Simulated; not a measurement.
# NiO2 (R-3m): notebook

One crystal, NiO2, is run at these levels: PBE+U, RPBE+D3(BJ)-ATM+U, r2SCAN+D3(BJ)-ATM+U, PBEsol+D3(BJ)+U; tasks: ladder of functionals, elastic constants, single point.

All numbers are computed with an electronic-structure code; they aren't measurements. Logs are shortened: lines on timing, memory, paths and dates and some standing lists are left out, and cuts for length are marked.

**1. The crystal as given**

The structure is trigonal, space group R-3m (No. 166). The conventional cell has a = 2.804 Å, b = 2.804 Å, c = 20.923 Å, α = 90.00°, β = 90.00°, γ = 120.00°. Ni (site symmetry -3m) is surrounded by 6 O at 1.88 Å. O (site symmetry 3m) is surrounded by 3 Ni at 1.88 Å.

The cell comes from a database or a generator and needn't be the stable form of this composition.

**2. Ladder of functionals, PBE+U, collinear spin, ferromagnetic start (atoms moved at random, drawn with an rms of 0.15 Å)**

The input, input.yaml:

```yaml
crystal:
  lattice:
    - [1.4021288975, 0.8095194964, 6.9742947559]
    - [-1.4021288975, 0.8095194964, 6.9742947559]
    - [0.0, -1.6190389928, 6.9742947559]
  atoms:
    - { symbol: Ni, spin: 1.0, position_ang: [-0.02214943, -0.160139956, -0.120627402] }
    - { symbol: O, position_ang: [0.101523947, -0.098762188, 7.992520867] }
    - { symbol: O, position_ang: [0.056338941, 0.010772276, 12.918493151] }
hamiltonian:
  xc: pbe
  pseudopotentials: { kind: paw }
  hubbard:
    sites: [{ species: Ni, l: d, u_eff: 6.0 }]
    projectors: all-electron-atomic
    double_counting: amf
magnetization:
  spin_polarized: true
kpoints:
  mp_grid: { grid: [8, 8, 8] }
scf:
  occupations: { method: fermi_dirac, width: 0.05 }
output:
  forces: true
  stress: true
  eigenvalues: true
  xc_energy_on_converged_density: [lda, pbesol, rpbe, revpbe, blyp, r2scan]
```

Potentials or basis: built-in PAW.

Started as:

```sh
$ dft run input.yaml --threads 2 --pin off --max-ram 5120MiB --backend cpu --events-out ev --progress --plain --runs-dir out
```

The program printed:

```text
Warning: RAYON_NUM_THREADS=2 ignored (pool sized by the plan → 2); use --threads N
basis.fft_grid_basis auto: the FFT boxes are laid along the combinations [[1, 0, -1], [0, 1, -1], [0, 0, 1]] of the cell's own vectors, 2.804, 2.804 and 7.160 Å long. The dense box has 20×20×48 points. Along the cell's own vectors, as sized, it would have 48×48×48, 5.76 times as many. basis.fft_grid_basis: typed keeps the cell's own vectors: state it where this run's energies or levels are differenced outside the engine with another run's, or held beside a run that keeps those vectors.
Ni: projections on atomic orbitals take those of the free atom [Ne] 3s2 3p6 3d8 4s2, of charge +0.00 (hamiltonian.pseudopotentials.projection_atoms); the dataset's partial waves leave at most 1.6e-6 of an orbital's norm unspanned inside its sphere
O: projections on atomic orbitals take those of the free atom [He] 2s2 2p4, of charge +0.00 (hamiltonian.pseudopotentials.projection_atoms); the dataset's partial waves leave at most 1.9e-8 of an orbital's norm unspanned inside its sphere
Engine: dft, aarch64-unknown-linux-gnu
Pseudopotentials: kind: paw
Pseudopotential: Ni, paw, valence charge 18, recommended cutoff 420 eV (normal), Ni.paw
Pseudopotential: O, paw, valence charge 6, recommended cutoff 420 eV (normal), O.paw
Functional definition: PBE
  parameter kappa = 0.804
  parameter beta = 0.06672455060314922
  exchange = pbe_x(kappa = kappa, mu = beta*pi^2/3)
  correlation = pbe_c(beta = beta)
Crystal: 3 atoms, lattice volume = 47.497 Å³
Basis set: ecut = 420 eV, 941 PW (Γ), FFT grids on a1−a3, a2−a3, a3, exchange–correlation on 40×40×96 points (8 copies of the dense FFT grid, shifted against one another)
Bands: 20, of which v1, the nominal top of the filled ones, is band 15 counted from 1 (14 counted from 0)
Symmetry: 1 space group operations
Space group: P1 (ITA 1), of the structure as read, at distance tolerance 3.6e-5 Å
Magnetic group: BNS 1.1 (UNI 1), of the structure as read, at distance tolerance 3.6e-5 Å
k-points: 260 of 512 (time reversal used)
Non-local potential: Ni, projectors of the file, l = 0: 3, l = 1: 2, l = 2: 3, l = 3: 1
Non-local potential: O, projectors of the file, l = 0: 2, l = 1: 2, l = 2: 1
PAW form: soft (Blöchl's): semilocal exchange-correlation on the pseudo side does not see the compensation charge
PAW one-centre angular grid: Ni, 590 points (default); XC on 64 Gauss nodes
PAW one-centre angular grid: O, 110 points (default); XC on 64 Gauss nodes
Initial density: superposition of atomic densities (chi_scale 0.1, normalization cell, long waves kept (reshape's long-wave potential 0.66 eV rms))
Starting moments: Σ|m| = 1 μB on 1 of 3 sites
Initial wavefunctions: pseudopotential atomic-orbital guess
Functional: x = pbe(κ = 0.804, μ = 0.2195149727645171), c = pbe(β = 0.06672455060314922)
Listed functional: x = slater, c = lda
Listed functional: x = pbesol(κ = 0.804, μ = 0.12345679012345678), c = pbesol(β = 0.046)
Listed functional: x = rpbe, c = pbe(β = 0.06672455060314922)
Listed functional: x = revpbe(κ = 1.245, μ = 0.2195149727645171), c = pbe(β = 0.06672455060314922)
Listed functional: x = b88, c = lyp
Listed functional: x = r2scan, c = r2scan; τ floored in thin density (d = 2e-4 eV/Å³)
[... 42 lines left out ...]
SCF converged after 30 iterations
Magnetization: 0.0000 μB (15.0000 up, 15.0000 down)
Absolute magnetization: 0.0000 μB (∫|ρ↑−ρ↓|, with the PAW one-centre terms)
Spin contamination: 0.0000 ħ² per cell (⟨S²⟩ above its minimum at these occupations)
Per-site moments (μB) at R_I (Å): [(8.570420096815405e-7, 0.70613028198023), (2.665946194690844e-7, 0.770740756310108), (-1.1379107625036992e-6, 0.70613028198023)]
Free energy (F): -6972.070926 eV
Harris-Foulkes:  -6972.070926 eV  (|F-HF|=7.64e-11)
Internal energy: -6972.070925 eV  (E = F + TS)
E sigma→0 (E₀):  -6972.070925 eV
Entropy (-TS):   -0.000000 eV (-0.000 meV/atom)
Fermi energy:    2.396728 eV
--- Per-component energies (eV) ---
  E_band       = -670.501313
  E_kinetic    = 620.250749
  E_local      = -9683.229977  (includes V_loc(G=0)·N_el)
  E_nonlocal   = 719.157815
  E_hartree    = 4270.514930
  E_xc         = -230.421078
  E_vxc        = -295.021999  (∫ρ·V_xc dr)
  E_hubbard    = -1.042983  (on-site DFT+U / exact-exchange correction)
  E_vhub       = -2.087976  (the Hubbard potential's part of the band-sum identity)
  E_paw        = -1931.454877  (= ΣΔE_a)
  E_vpaw       = -570.604657  (= ΣTr[D̂ρ^β])
  E_aug_tail   = 0.005231  (compensation charges beyond the density's cutoff)
  E_ewald      = -735.850736
  E_smearing   = -0.000000  (= −TS)
  E_closure    = 0.000000  (closes the sum)
  Σ components = -6972.070926   (vs F -6972.070926, Δ=0.00e0)
DFT+U double counting: amf (around mean field; hamiltonian.hubbard.double_counting)
--- Forces (eV/Å), atoms counted from 1 ---
  atom   1  Ni     1.71926422     3.42600106     3.86113280
  atom   2  O     -1.02844965    -0.40757134    -2.46173905
  atom   3  O     -0.69081371    -3.01842905    -1.39934562
  max |Σ_I F_I| component: 4.81e-5 eV/Å
--- Stress (GPa, compression-positive) ---
       -1.955591      -0.051559      -1.831445
       -0.051559       6.814416       7.693322
       -1.831445       7.693322      -5.208293
  P = ⅓ Tr σ = -0.1165 GPa (-1.165 kbar)
--- E_xc of listed functionals on the converged density (eV per cell; not total energies) ---
  on the closing iteration's output density plus the core of the run's pseudopotentials (for a meta-GGA, its output tau too, plus the cores' where a run under it adds that), as the run's own E_xc is; on PAW an entry holds the one-centre parts besides; self-consistent for pbe alone
  E_xc = -2099.039669  lda
  E_xc = -2142.084649  pbesol
  E_xc = -2198.744278  rpbe
  E_xc = -2196.320175  revpbe
  E_xc = -2202.722378  blyp
  E_xc = -2198.145336  r2scan
--- Band table (eV; the first three rows and the last of 520) ---
  k-point 0 ↑: bands = ["-102.9917", "-63.4646", "-63.2799", "-63.1864", "-17.1295", "-15.0581", "-4.0892", "-3.0631", "-3.0093", "-1.6170", "-0.9893", "0.4220", "1.0634", "1.6292", "1.6827", "3.8971", "4.3494", "8.7168", "11.8530", "12.3721"]
  k-point 1 ↑: bands = ["-102.9908", "-63.4711", "-63.2819", "-63.1856", "-16.9445", "-14.9975", "-3.8702", "-3.2241", "-2.8908", "-1.8157", "-1.1192", "0.2485", "0.9451", "1.5079", "1.7061", "3.7493", "3.9719", "9.3060", "12.2272", "13.0053"]
  k-point 2 ↑: bands = ["-102.9888", "-63.4867", "-63.2866", "-63.1837", "-16.4666", "-14.8533", "-3.7998", "-3.1823", "-2.4928", "-2.2868", "-1.3939", "-0.3026", "0.6949", "1.2805", "1.4326", "3.3618", "3.7553", "10.6619", "13.1095", "14.2948"]
  k-point 259 ↓: bands = ["-102.9917", "-63.4646", "-63.2799", "-63.1864", "-17.1293", "-15.0589", "-4.0776", "-3.0634", "-3.0100", "-1.6167", "-0.9896", "0.4202", "1.0250", "1.6303", "1.6831", "3.8952", "4.3463", "9.6880", "9.9671", "13.3416"]
Occupation matrices written to <dir>
```

It took 73 s on 2 threads of Arm Neoverse V2, shared host; peak memory 0.84 GiB.

Results:

```
Free energy            : -6972.0709 eV
Pressure               : -0.1 GPa
Largest force          : 5.441 eV/Å
Band gap on the k mesh : 1.33 eV, indirect (least direct gap 1.60 eV)
Net moment             : 0.00 μB per cell
Absolute moment        : 0.00 μB per cell
```

Forces in eV/Å, atoms in the order of the input:
```
Ni   1.719  3.426  3.861
O   -1.028 -0.408 -2.462
O   -0.691 -3.018 -1.399
```

Eigenvalues of the final occupation matrices:
| site | spin | trace | eigenvalues |
| --- | --- | --- | --- |
| site 1 | 1 | 4.21 | 0.61 0.62 0.99 0.99 1.00 |
| site 1 | 2 | 4.21 | 0.61 0.62 0.99 0.99 1.00 |

Caveat: the magnetic or orbital state may not be the lowest; the pressure holds a Pulay correction of +0.6 GPa for the finite cutoff; the starting moments weren't kept. A k mesh can miss the band edges.

**3. Elastic constants, RPBE+D3(BJ)-ATM+U, collinear spin, ferromagnetic start**

The input, input.yaml:

```yaml
crystal:
  lattice:
    - [1.4021288975, 0.8095194964, 6.9742947559]
    - [-1.4021288975, 0.8095194964, 6.9742947559]
    - [0.0, -1.6190389928, 6.9742947559]
  atoms:
    - { symbol: Ni, position: [0.0, 0.0, 0.0], spin: 1.0 }
    - { symbol: O, position: [0.378789, 0.378789, 0.378789] }
    - { symbol: O, position: [0.621211, 0.621211, 0.621211] }
hamiltonian:
  xc: rpbe
  pseudopotentials: { kind: paw }
  dispersion: d3bjatm
  hubbard: { sites: [{ species: Ni, l: d, u_eff: 5.0 }] }
magnetization:
  spin_polarized: true
kpoints:
  mp_grid: { grid: [8, 8, 8], shift: [0.5, 0.5, 0.5] }
scf:
  occupations: { method: gaussian, width: 0.01 }
output:
  forces: true
  stress: true
elastic:
  mode: clamped_ion
  stencil: two_point
```

Potentials or basis: built-in PAW.

Started as:

```sh
$ dft run input.yaml --threads 2 --pin off --max-ram 5120MiB --backend cpu --events-out ev --progress --plain --runs-dir out
```

Wall time 48 s (2 threads of Arm Neoverse V2, shared host); peak memory 0.68 GiB.

It converged, with:

```yaml
Free_energy: -6979.3800 eV
Pressure: 0.4 GPa
Largest_force: 0.341 eV/Å
Band_gap_on_the_k_mesh: 1.89 eV, indirect (least direct gap 1.93 eV)
Net_moment: 0.00 μB per cell
Absolute_moment: 0.00 μB per cell
Voigt_bulk_modulus: 123 GPa
```

Forces on the atoms (eV/Å):
```
Ni   0.000  0.000  0.000
O    0.000  0.000  0.341
O    0.000  0.000 -0.341
```

Stress tensor (GPa, compression positive):
```
-0.33  0.00  0.00
 0.00 -0.33  0.00
 0.00  0.00  1.85
```

Levels at points of the mesh, in eV from the valence-band top:
Spin up:
```tsv
k point	band 12	band 13	band 14	band 15	band 16	band 17	band 18	band 19
(0.06, 0.06, 0.06)	-0.64	-0.55	-0.26	-0.26	2.99	2.99	7.32	10.84
```
Spin down:
```csv
k point,band 11,band 12,band 13,band 14,band 15,band 16,band 17,band 18,band 19
"(0.06, 0.06, 0.06)",-3.09,-0.64,-0.55,-0.26,-0.26,2.99,2.99,7.32,10.84
```

Elastic tensor in Voigt notation (GPa, ions clamped, in the Cartesian axes of the cell as first typed):
```
276  71  74 -44   0   0
 71 276  74  44   0   0
 76  76 111   0   0   0
-44  44   0  98   0   0
  0   0   0   0  98 -44
  0   0   0   0 -44 102
```

Eigenvalues of the final occupation matrices:
```tsv
site	spin	trace	eigenvalues
site 1	1	4.09	0.55 0.55 0.99 0.99 0.99
site 1	2	4.09	0.55 0.55 0.99 0.99 0.99
```

Caveat: the magnetic or orbital state may not be the lowest; the pressure holds a Pulay correction of +0.5 GPa for the finite cutoff; the PAW data sets come from PBE, with cores solved anew for the run's functional, which leaves a small shift of forces and pressure.

**4. Single point, r2SCAN+D3(BJ)-ATM+U, collinear spin, ferromagnetic start (volume scaled by 1.08)**

The input, input.yaml:

```yaml
crystal:
  lattice:
    - [1.4385640133, 0.8305553203, 7.1555257666]
    - [-1.4385640133, 0.8305553203, 7.1555257666]
    - [0.0, -1.6611106407, 7.1555257666]
  atoms:
    - { symbol: Ni, position: [0.0, 0.0, 0.0], spin: 1.0 }
    - { symbol: O, position: [0.378789, 0.378789, 0.378789] }
    - { symbol: O, position: [0.621211, 0.621211, 0.621211] }
hamiltonian:
  xc: r2scan
  pseudopotentials: { kind: paw }
  dispersion: d3bjatm
  hubbard:
    sites: [{ species: Ni, l: d, u_eff: 4.0 }]
    projectors: all-electron-ortho-atomic
    double_counting: amf
magnetization:
  spin_polarized: true
kpoints:
  mp_grid: { grid: [11, 11, 11] }
scf:
  occupations: { method: methfessel_paxton, width: 0.1 }
output:
  forces: true
  stress: true
  eigenvalues: true
  write_density: true
  write_potential: true
  elf: true
  volumetric_format: npy
```

Started as:

```sh
$ dft run input.yaml --threads 2 --pin off --max-ram 5120MiB --backend cpu --events-out ev --progress --plain --runs-dir out
```

Run time: 70 s. Hardware: 2 threads of Arm Neoverse V2, shared host; peak memory 0.79 GiB.

Results (log left out):

```
Free energy            : -6980.8367 eV
Pressure               : -12.7 GPa
Largest force          : 1.394 eV/Å
Band gap on the k mesh : 1.96 eV, indirect (least direct gap 2.07 eV)
Net moment             : 0.00 μB per cell
Absolute moment        : 0.00 μB per cell
```

Forces in eV/Å, atoms in the order of the input:
```
Ni   0.000  0.000  0.000
O    0.000  0.000 -1.394
O    0.000  0.000  1.394
```

Stress tensor (GPa, compression positive):
```
-14.67   0.00   0.00
  0.00 -14.67   0.00
  0.00   0.00  -8.70
```

Levels at points of the mesh, in eV from the valence-band top:
Spin up:
```
           k point  band 13  band 14  band 15  band 16  band 17  band 18
(0.00, 0.00, 0.00)    -0.47    -0.30    -0.30     2.96     2.96     8.08
```
Spin down:
| k point | band 12 | band 13 | band 14 | band 15 | band 16 | band 17 | band 18 | band 19 |
| --- | --- | --- | --- | --- | --- | --- | --- | --- |
| (0.00, 0.00, 0.00) | -0.84 | -0.47 | -0.30 | -0.30 | 2.96 | 2.96 | 8.08 | 11.23 |

Eigenvalues of the final occupation matrices:
```
  site  spin  trace               eigenvalues
site 1     1   4.00  0.51 0.51 0.99 1.00 1.00
site 1     2   4.00  0.51 0.51 0.99 1.00 1.00
```

Caveat: the magnetic or orbital state may not be the lowest; odd divisions of the mesh miss points on the zone boundary, where band edges often lie, so the gap on the mesh can be too wide; the PAW data sets come from PBE, with cores solved anew for the run's functional, which leaves a small shift of forces and pressure; the starting moments weren't kept. The state reached can hang on the start; a lower one may exist.

(Part 1 of 2 ends here.)
